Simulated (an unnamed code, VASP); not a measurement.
# Cross-check of GeSb2Te4 between VASP and the unnamed code

Aim: how closely do two programs agree when they are given the same cell, functional and k mesh? The cell is taken from a series of runs on this material, whose earlier steps may have relaxed, scaled, displaced or heated it; both programs get it as it stands.

Program: the unnamed code. Level of theory: plane waves, with VASP 6.6.1 beside it; PBE. Results are calculated unless marked as measured.

### Step 1. Starting point

The structure is monoclinic, space group Cm (No. 8). Conventional cell: a = 7.464 Å, b = 4.288 Å, c = 14.118 Å, α = 90.00°, β = 100.15°, γ = 90.00°. Nearest to Ge lie 6 Te at 2.85 to 3.29 Å. Sb has 6 Te at 3.01 to 3.21 Å nearest. Nearest to Sb lie 6 Te at 3.03 to 3.17 Å. Te has 3 Ge at 2.85 to 2.86 Å nearest. Te has 3 Sb at 3.01 to 3.02 Å nearest. Te has 6 Sb at 3.17 to 3.21 Å nearest. Farther neighbours and most contacts between anions are not listed.

### Step 2. VASP: single point, PBE

With cell and atoms fixed, the geometry can't cause a difference; cores, projectors, grids and the points listed under the comparison can.

Lines of VASP's logs that name or quote its potential files are left out.

INCAR

```
SYSTEM = GeSb2Te4
PREC = Accurate
ENCUT = 500
EDIFF = 1E-06
NELM = 120
ISMEAR = -1
SIGMA = 0.02
LREAL = .FALSE.
ALGO = Normal
GGA = PE
NBANDS = 31
LORBIT = 11
LWAVE = .FALSE.
LCHARG = .FALSE.
ISIF = 2
LASPH = .TRUE.
GGA_COMPAT = .FALSE.
EFERMI = MIDGAP
KPAR = 2
```

POSCAR

```
GeSb2Te4
1.0
    2.1439564303      1.2440339921     13.8970814052
   -2.1439564303      1.2440339921     13.8970814052
    0.0000000000     -2.4880679842     13.8970814052
Ge Sb Te
1 2 4
Direct
    0.5701721697      0.5701721697      0.5718703392
    0.4275841584      0.4275841584      0.4252109813
    0.9971477124      0.9971477124      0.9978564810
    0.8695802274      0.8695802274      0.8719191372
    0.1355538759      0.1355538759      0.1321085166
    0.7115225094      0.7115225094      0.7107255981
    0.2884383468      0.2884383468      0.2903079468
```

KPOINTS

```
Automatic mesh
0
Gamma
6 6 6
0 0 0
```

The projector-augmented-wave data sets are Ge_d, Sb and Te (PBE family, release 64).

Launch:

```sh
$ mpirun -np 2 vasp_std
```

Numbers of over 12 decimals in the logs are rounded to 6 here.

The program printed:

```text
[banner, memory and clock lines left out]
running    2 mpi-ranks, on    1 nodes
 distrk:  each k-point on    1 cores,    2 groups
 distr:  one band on    1 cores,    1 groups

 POSCAR found type information on POSCAR GeSbTe
 POSCAR found :  3 types and       7 ions
 LDA part: xc-table for (Slater+PW92), standard interpolation
 POSCAR, INCAR and KPOINTS ok, starting setup
 FFT: planning ... GRIDC
 FFT: planning ... GRID_SOFT
 FFT: planning ... GRID
 WAVECAR not read
 entering main loop
       N       E                     dE             d eps       ncg     rms          rms(c)
DAV:   1     0.348042827952E+03    0.34804E+03   -0.18066E+04  4985   0.171E+03
DAV:   2     0.211446820830E+02   -0.32690E+03   -0.31299E+03  4838   0.420E+02
DAV:   3    -0.239175842311E+02   -0.45062E+02   -0.43339E+02  5228   0.118E+02
DAV:   4    -0.262385201888E+02   -0.23209E+01   -0.22940E+01  5038   0.312E+01
DAV:   5    -0.263256990938E+02   -0.87179E-01   -0.87054E-01  5986   0.617E+00    0.981E+00
DAV:   6    -0.261253353937E+02    0.20036E+00   -0.31239E-01  5867   0.361E+00    0.692E+00
DAV:   7    -0.261511649170E+02   -0.25830E-01   -0.31726E-01  5199   0.316E+00    0.121E+00
DAV:   8    -0.261308252171E+02    0.20340E-01   -0.77664E-02  5136   0.187E+00    0.526E-01
DAV:   9    -0.261296561681E+02    0.11690E-02   -0.20949E-02  5062   0.646E-01    0.435E-01
DAV:  10    -0.261296552666E+02    0.90153E-06   -0.39342E-03  5138   0.262E-01    0.228E-01
DAV:  11    -0.261297774949E+02   -0.12223E-03   -0.61913E-04  4958   0.121E-01    0.952E-02
DAV:  12    -0.261298072556E+02   -0.29761E-04   -0.99013E-05  5428   0.544E-02    0.272E-02
DAV:  13    -0.261298116222E+02   -0.43666E-05   -0.24607E-05  5298   0.249E-02    0.134E-02
DAV:  14    -0.261298123463E+02   -0.72415E-06   -0.47166E-06  4909   0.105E-02
   1 F= -.26129812E+02 E0= -.26129810E+02  d E =-.515382E-05
```

OUTCAR, selected parts (step 2):

```text
ion  position               nearest neighbor table
   1  0.570  0.570  0.572-   4 2.85   4 2.85   4 2.86   7 3.28   7 3.28   7 3.29
   2  0.428  0.428  0.425-   5 3.01   5 3.01   5 3.02   6 3.21   6 3.21   6 3.21
   3  0.997  0.997  0.998-   7 3.03   7 3.03   7 3.03   6 3.17   6 3.17   6 3.17
   4  0.870  0.870  0.872-   1 2.85   1 2.85   1 2.86
   5  0.136  0.136  0.132-   2 3.01   2 3.01   2 3.02
   6  0.712  0.712  0.711-   3 3.17   3 3.17   3 3.17   2 3.21   2 3.21   2 3.21
   7  0.288  0.288  0.290-   3 3.03   3 3.03   3 3.03   1 3.28   1 3.28   1 3.29

  LATTYP: Found a base centered monoclinic cell.
 ALAT       =     7.4642039526
 B/A-ratio  =     0.5744635179
 C/A-ratio  =     1.8914342011
 COS(beta)  =    -0.1762331109

 Subroutine GETGRP returns: Found  2 space group operations
 (whereof  2 operations were pure point group operations)

The static configuration has the point symmetry C_1h.

 Found     68 irreducible k-points:

   k-points           NKPTS =     68   k-points in BZ     NKDIM =     68   number of bands    NBANDS=     31

   dimension x,y,z NGX =   108 NGY =  108 NGZ =  108
   dimension x,y,z NGXF=   216 NGYF=  216 NGZF=  216

   ENCUT  =  500.0 eV  36.75 Ry    6.06 a.u.  25.74 25.74 25.74*2*pi/ulx,y,z

   NELECT =      48.0000    total number of electrons

 k-points in reciprocal lattice and weights: Automatic mesh
   0.00000000  0.00000000  0.00000000       0.005
   0.16666667  0.00000000 -0.00000000       0.019
   0.33333333  0.00000000 -0.00000000       0.019
   0.50000000  0.00000000 -0.00000000       0.009
   0.16666667  0.16666667 -0.00000000       0.009
   0.33333333  0.16666667 -0.00000000       0.019
   0.50000000  0.16666667 -0.00000000       0.019
  -0.33333333  0.16666667  0.00000000       0.019
  -0.16666667  0.16666667  0.00000000       0.009
[...]
-0.33333333  0.33333333  0.50000000       0.009
   0.50000000  0.50000000  0.50000000       0.005

 average (electrostatic) potential at core
       1 -73.3743       2 -87.5440       3 -87.5475       4 -88.3837       5 -88.7831
       6 -88.5422       7 -88.7773

 E-fermi :   6.1631

 k-point     1 :       0.0000    0.0000    0.0000
  band No.  band energies     occupation
    ...
     20       4.6312      2.00000
     21       4.6919      2.00000
     22       4.7157      2.00000
     23       5.0264      2.00000
     24       5.9051      2.00000
     25       6.4519      0.00000
     26       6.4970      0.00000
     27       6.4971      0.00000
     28       7.2708      0.00000
     29       7.2874      0.00000
    ...

 k-point     2 :       0.1667    0.0000   -0.0000
  band No.  band energies     occupation
    ...
     20       4.3693      2.00000
     21       4.5914      2.00000
     22       4.8315      2.00000
     23       5.4207      2.00000
     24       5.8032      2.00000
     25       6.6543      0.00000
     26       6.7232      0.00000
     27       7.0187      0.00000
     28       7.7759      0.00000
     29       7.8963      0.00000
    ...

 k-point     3 :       0.3333    0.0000   -0.0000
  band No.  band energies     occupation
    ...
     20       3.8783      2.00000
     21       3.9212      2.00000
     22       4.5512      2.00000
     23       4.7619      2.00000
     24       5.0693      2.00000
     25       6.9586      0.00000
     26       7.1248      0.00000
     27       7.6836      0.00000
     28       7.8982      0.00000
     29       8.1810      0.00000
    ...

  Total        0.4897999      0.1270817      0.5689487      0.0000000      0.0725042      0.0000000
  in kB        3.5286307      0.9155256      4.0988366      0.0000000      0.5223372      0.0000000
  external PRESSURE =       2.8476643 kB  Pullay stress =       0.0000000 kB

  energy-cutoff  :      500.00
  volume of cell :      222.39
      direct lattice vectors                 reciprocal lattice vectors
     2.143956430  1.244033992 13.897081405     0.233213695  0.133972759  0.023985852
    -2.143956430  1.244033992 13.897081405    -0.233213695  0.133972759  0.023985852
     0.000000000 -2.488067984 13.897081405     0.000000000 -0.267945519  0.023985852

 POSITION                                       TOTAL-FORCE (eV/Angst)
 -----------------------------------------------------------------------------------
      0.00000     -0.00423     23.79479         0.000000      0.000093      0.010466
      0.00000      0.00590     17.79354         0.000000      0.001808     -0.025334
      0.00000     -0.00176     41.58218         0.000000     -0.000205      0.017851
      0.00000     -0.00582     36.28639         0.000000      0.000170     -0.007410
      0.00000      0.00857      5.60353         0.000000     -0.001004      0.017612
      0.00000      0.00198     29.65318         0.000000     -0.000946      0.000886
      0.00000     -0.00465     12.05134         0.000000      0.000084     -0.014072
 -----------------------------------------------------------------------------------
    total drift:                                0.000000     -0.000034      0.000203

  FREE ENERGIE OF THE ION-ELECTRON SYSTEM (eV)
  ---------------------------------------------------
  free  energy   TOTEN  =       -26.1298123463 eV

  energy  without entropy=      -26.1298071925  energy(sigma->0) =      -26.12980977

 total charge
# of ion       s       p       d       tot
------------------------------------------
    1        1.306   0.806  10.004  12.116
    2        1.288   0.970   0.047   2.305
    3        1.294   0.964   0.048   2.305
    4        1.394   1.916   0.026   3.336
    5        1.414   1.876   0.028   3.318
    6        1.395   1.931   0.030   3.356
    7        1.401   1.900   0.034   3.334
--------------------------------------------------
tot          9.492  10.362  10.216  30.070

[... 3 further parts left out ...]
```

The run ends at a pressure of 0.28 GPa, with forces up to 0.025 eV/Å.

### Step 3. The unnamed code: single point, PBE

The unnamed code runs on its PAW soft_1 files.

The same cell, functional, mesh and smearing now go to the unnamed code, which takes its cutoff from its data sets.

input.yaml

```yaml
crystal:
  lattice:
    - [2.1439564303, 1.2440339921, 13.8970814052]
    - [-2.1439564303, 1.2440339921, 13.8970814052]
    - [0.0, -2.4880679842, 13.8970814052]
  atoms:
    - { symbol: Ge, position: [0.5701721697, 0.5701721697, 0.5718703392] }
    - { symbol: Sb, position: [0.4275841584, 0.4275841584, 0.4252109813] }
    - { symbol: Sb, position: [0.9971477124, 0.9971477124, 0.997856481] }
    - { symbol: Te, position: [0.8695802274, 0.8695802274, 0.8719191372] }
    - { symbol: Te, position: [0.1355538759, 0.1355538759, 0.1321085166] }
    - { symbol: Te, position: [0.7115225094, 0.7115225094, 0.7107255981] }
    - { symbol: Te, position: [0.2884383468, 0.2884383468, 0.2903079468] }
kpoints:
  mp_grid: { grid: [6, 6, 6] }
  band_path:
    path:
      - [0.0, 0.0, 0.0]
      - [0.5, 0.5, 0.5]
      - [0.82799106, 0.17200894, 0.5]
      - [0.5, -0.17200894, 0.17200894]
      - [0.5, 0.0, 0.0]
      - [0.33600447, -0.33600447, 0.0]
      - [0.66399553, 0.0, 0.33600447]
      - [0.5, 0.0, 0.5]
      - [0.1, 0.0, 0.0]
      - [0.532799106, 0.467200894, 0.5]
      - [0.033600447, -0.033600447, 0.0]
    npoints: 1
hamiltonian:
  xc: pbe
  pseudopotentials: { kind: paw, paw: { folder: soft_1 } }
scf:
  occupations: { method: fermi_dirac, width: 0.02 }
  n_extra_bands: 6
output:
  eigenvalues: true
  forces: true
  stress: true
  write_density: true
  write_potential: true
  elf: true
  volumetric_format: npy
```

Launch:

```sh
$ dft run input.yaml --threads 3 --pin off --max-ram 92160MiB --backend cuda --events-out ev --progress --plain --runs-dir out --devices 1 --max-vram 13GiB
```

The program printed:

```text
basis.fft_grid_basis auto: the FFT boxes are laid along the combinations [[1, -1, 0], [0, 1, 0], [0, -1, 1]] of the cell's own vectors, 4.288, 14.116 and 4.304 Å long. The dense box has 30×96×30 points. Along the cell's own vectors, as sized, it would have 96×96×96, 10.24 times as many. Of the 2 symmetry operations that the crystal satisfies within crystal.symmetry.tolerance (time reversal apart; of a slab, those tha [...]
scf.n_extra_bands = 6 over 54 filled bands (N_el = 108.0): the run solves 60 bands
GPUs: using 1 of 1 available (devices: 1).
Engine: dft, x86_64-unknown-linux-gnu
Pseudopotentials: kind: paw
Pseudopotential: Ge, paw, valence charge 14, recommended cutoff 420 eV (normal), soft_1/Ge.paw
Pseudopotential: Sb, paw, valence charge 15, recommended cutoff 420 eV (normal), soft_1/Sb.paw
Pseudopotential: Te, paw, valence charge 16, recommended cutoff 420 eV (normal), soft_1/Te.paw
Functional definition: PBE
  parameter kappa = 0.804
  parameter beta = 0.066725
  exchange = pbe_x(kappa = kappa, mu = beta*pi^2/3)
  correlation = pbe_c(beta = beta)
device memory: the entry about to start is reckoned to put 5.7 GiB on a device that reports 29.1 GiB free (of which the cap on the GPU budget leaves the run 13.0 GiB)
GPU FFT provider: cuFFT
GPU libraries: cuBLAS 13.8.2, cuFFT 12.4.0, cuSOLVER 12.3.4
Crystal: 7 atoms, lattice volume = 222.394 Å³
Basis set: ecut = 420 eV, 4329 PW (Γ), FFT grids on a1−a2, a2, −a2+a3, exchange–correlation on 60×192×60 points (8 copies of the dense FFT grid, shifted against one another)
Bands: 60, of which v1, the nominal top of the filled ones, is band 54 counted from 1 (53 counted from 0)
Symmetry: 2 space group operations
Space group: Cm (ITA 8), of the structure as read, at distance tolerance 6.1e-5 Å
k-points: 68 of 216 (time reversal used)
Non-local potential: Ge, projectors of the file, l = 0: 2, l = 1: 2, l = 2: 3, l = 3: 1
Non-local potential: Sb, projectors of the file, l = 0: 2, l = 1: 2, l = 2: 2, l = 3: 1
Non-local potential: Te, projectors of the file, l = 0: 2, l = 1: 2, l = 2: 2, l = 3: 1
PAW form: soft (Blöchl's): semilocal exchange-correlation on the pseudo side does not see the compensation charge
PAW one-centre angular grid: Ge, 590 points (default); XC on 64 Gauss nodes
PAW one-centre angular grid: Sb, 590 points (default); XC on 64 Gauss nodes
PAW one-centre angular grid: Te, 590 points (default); XC on 64 Gauss nodes
Initial density: superposition of atomic densities (chi_scale 0.1, normalization cell, long waves kept (reshape's long-wave potential 0.10 eV rms))
Initial wavefunctions: pseudopotential atomic-orbital guess
GPU buffer pool allocated for 86400 grid points (all kernels)
GPU transforms: local potential and band sums: pruned to the plane-wave sphere, on 30×96×30
Functional: x = pbe(κ = 0.804, μ = 0.219515), c = pbe(β = 0.066725)
SCF iter   1: F=—  HF=-45185.302808 eV  |F-HF|=—  |Δ(HF+E_count)|=         —  Δρ=1.51e-2  dr2=1.88e0  ethr=3.10e-3  ⟨swp⟩=6.7  Hψ=15930  notcnv=0
preconditioner: auto → Resta (q_TF=auto, 2.419 Å⁻¹)  ε∞=5.5  [insulator: Δε(μ)=0.430 eV  Ē_g=7.220 eV  σ=0.020 eV  W_gap=1.00  n_scr=58 (ndim 8)  ℏωp=15.3 eV  f_vac=0.008  D(μ)=0.00/eV (n_scr^D=0)  ε∞_Penn≈5.5]
SCF iter   2: F=—  HF=-45185.135407 eV  |F-HF|=—  |Δ(HF+E_count)|=   1.67e-1  Δρ=8.85e-3  dr2=3.22e-1  ethr=1.74e-3  ⟨swp⟩=2.6  Hψ=5311  notcnv=0  defer=88
SCF iter   3: F=—  HF=-45185.115168 eV  |F-HF|=—  |Δ(HF+E_count)|=   2.02e-2  Δρ=4.99e-3  dr2=9.37e-2  ethr=2.98e-4  ⟨swp⟩=3.0  Hψ=5129  notcnv=0  defer=90
SCF iter   4: F=—  HF=-45185.113541 eV  |F-HF|=—  |Δ(HF+E_count)|=   1.63e-3  Δρ=1.18e-3  dr2=7.30e-3  ethr=8.68e-5  ⟨swp⟩=2.5  Hψ=4849  notcnv=0  defer=90
SCF iter   5: F=—  HF=-45185.114051 eV  |F-HF|=—  |Δ(HF+E_count)|=   5.10e-4  Δρ=3.74e-4  dr2=6.84e-4  ethr=6.76e-6  ⟨swp⟩=2.1  Hψ=5341  notcnv=0  defer=86
SCF iter   6: F=—  HF=-45185.114547 eV  |F-HF|=—  |Δ(HF+E_count)|=   4.96e-4  Δρ=1.46e-4  dr2=1.37e-4  ethr=6.33e-7  ⟨swp⟩=2.0  Hψ=5628  notcnv=0  defer=86
SCF iter   7: F=—  HF=-45185.114363 eV  |F-HF|=—  |Δ(HF+E_count)|=   1.84e-4  Δρ=5.41e-5  dr2=1.02e-5  ethr=1.27e-7  ⟨swp⟩=2.0  Hψ=5626  notcnv=0  defer=86
SCF iter   8: F=—  HF=-45185.114960 eV  |F-HF|=—  |Δ(HF+E_count)|=   5.96e-4  Δρ=2.24e-5  dr2=1.83e-6  ethr=9.48e-9  ⟨swp⟩=2.0  Hψ=6992  notcnv=0  defer=86
SCF iter   9: F=—  HF=-45185.114960 eV  |F-HF|=—  |Δ(HF+E_count)|=   2.68e-7  Δρ=8.39e-6  dr2=1.98e-7  ethr=1.70e-9  ⟨swp⟩=2.0  Hψ=5628  notcnv=0  defer=86
SCF iter  10: F=-45185.114961 eV  HF=-45185.114961 eV  |F-HF|=4.22e-8  |Δ(HF+E_count)|=   2.72e-7  Δρ=3.09e-6  dr2=2.98e-8  ethr=9.26e-11  ⟨swp⟩=16.3  Hψ=39134  notcnv=0
SCF 1 converged in 10 iterations: F = -45185.114961 eV  dr2 = 2.98e-8
  greatest PAW one-centre occupation: 0.998 electrons in one spin orbital (limit 2), on the Ge atom at site 0 (counted from 0), in its partial waves of l = 2
device memory: the entry about to start is reckoned to put 3.9 GiB on a device that reports 28.3 GiB free (of which the cap on the GPU budget leaves the run 13.0 GiB)
NSCF: frozen V_eff on 11 k-points
SCF converged after 10 iterations
Free energy (F): -45185.114961 eV
Harris-Foulkes:  -45185.114961 eV  (|F-HF|=4.22e-8)
Internal energy: -45185.114956 eV  (E = F + TS)
E sigma→0 (E₀):  -45185.114958 eV
Entropy (-TS):   -0.000004 eV (-0.001 meV/atom)
Fermi energy:    9.066972 eV
--- Per-component energies (eV) ---
  E_band       = -1560.883574
  E_kinetic    = 1099.577399
  E_local      = -12129.948426  (includes V_loc(G=0)·N_el)
  E_nonlocal   = 1250.771994
  E_hartree    = 5718.573608
  E_xc         = -759.231534
  E_vxc        = -653.470328  (∫ρ·V_xc dr)
  E_paw        = -29771.443457  (= ΣΔE_a)
  E_vpaw       = -2564.958410  (= ΣTr[D̂ρ^β])
  E_aug_tail   = 0.000647  (compensation charges beyond the density's cutoff)
  E_ewald      = -10593.415187
  E_smearing   = -0.000004  (= −TS)
  E_closure    = -0.000000  (closes the sum)
  Σ components = -45185.114961   (vs F -45185.114961, Δ=0.00e0)
--- Forces (eV/Å), atoms counted from 1 ---
  atom   1  Ge    -0.00000000    -0.00001077    -0.00288040
  atom   2  Sb    -0.00000000     0.00201166     0.00148337
  atom   3  Sb    -0.00000000    -0.00040154     0.00397672
  atom   4  Te     0.00000000     0.00027356     0.00485426
  atom   5  Te    -0.00000000    -0.00115070    -0.00160666
  atom   6  Te    -0.00000000    -0.00094477    -0.00172688
  atom   7  Te     0.00000000     0.00022262    -0.00409631
  max |Σ_I F_I| component: 4.11e-6 eV/Å
--- Stress (GPa, compression-positive) ---
        0.380574      -0.000000      -0.000000
       -0.000000       0.118085       0.052098
       -0.000000       0.052098       0.436909
  P = ⅓ Tr σ = 0.3119 GPa (3.119 kbar)
--- Band table (eV; the first three rows and the last of 68) ---
  k-point 0: bands = [... 50 lower, 7.5924, 7.6163, 7.9394, 8.8020, 9.3582, 9.3981, 9.4043, 10.1738, ... 2 higher]
  k-point 1: bands = [... 50 lower, 7.4917, 7.7553, 8.3143, 8.7326, 9.5836, 9.6330, 9.9023, 10.7111, ... 2 higher]
  k-point 2: bands = [... 50 lower, 6.8330, 7.4804, 7.6637, 8.0066, 9.9066, 10.0447, 10.5867, 10.8246, ... 2 higher]
  k-point 67: bands = [... 50 lower, 7.6876, 7.7167, 7.7329, 8.8664, 9.2686, 9.2892, 9.3426, 10.3308, ... 2 higher]
```

Elapsed: 14 s, on 1 × NVIDIA H100 80GB HBM3 (shared by up to 6 runs) with 3 threads of AMD EPYC 7R13 (Zen 3), shared host; peak memory 1.3 GiB.

### Step 4. Side by side

Known differences besides the potentials themselves: the data sets hold 108 valence electrons in the unnamed code (on its PAW soft_1 files) and 48 in VASP; the cutoff is 420 eV in the unnamed code and 500 eV in VASP. Total energies have different zeros and are not compared.

The two programs side by side:

```
              quantity  unnamed  VASP  difference
        pressure (GPa)    0.31   0.28       +0.03
gap on the k mesh (eV)   0.313  0.303      +0.010
```

The largest component of a force difference here is 27 meV/Å. A gap on the mesh is an upper bound, since the band edges may lie between its points.

### Step 5. Results

```yaml
difference_in_gap_on_the_k_mesh_single_point_pbe: 0.010 eV
r_m_s_force_difference_single_point_pbe: 9.0 meV/Å
```

**Reading.** The r.m.s. force difference is 9.0 meV/Å (single point, PBE), within the 12 meV/Å picked in this series as the mark of a large difference. The data sets hold unlike numbers of valence electrons (108 in the unnamed code and 48 in VASP), so part of the differences may come from the potentials. VASP runs on this material, other cells and data sets included, that failed, so that no pair exists: relaxation of the atoms, PBE (timeout). How closely two codes agree says nothing of how well the functional describes the real material.

[Lines on the potential files, build, host, timing and source positions are cut from VASP's logs without a mark.]

[Logs are printed without paths, hosts, clocks, repeated set-up lines and the standing remarks that a program may print on its own settings, such as how far it seeks lower states.]

[Hosts, paths, dates, database ids (printed as entryN), source tags and the programs' standing remarks are cut or masked in the printed files.]

[VASP runs that did not converge can be left out without a line of their own.]
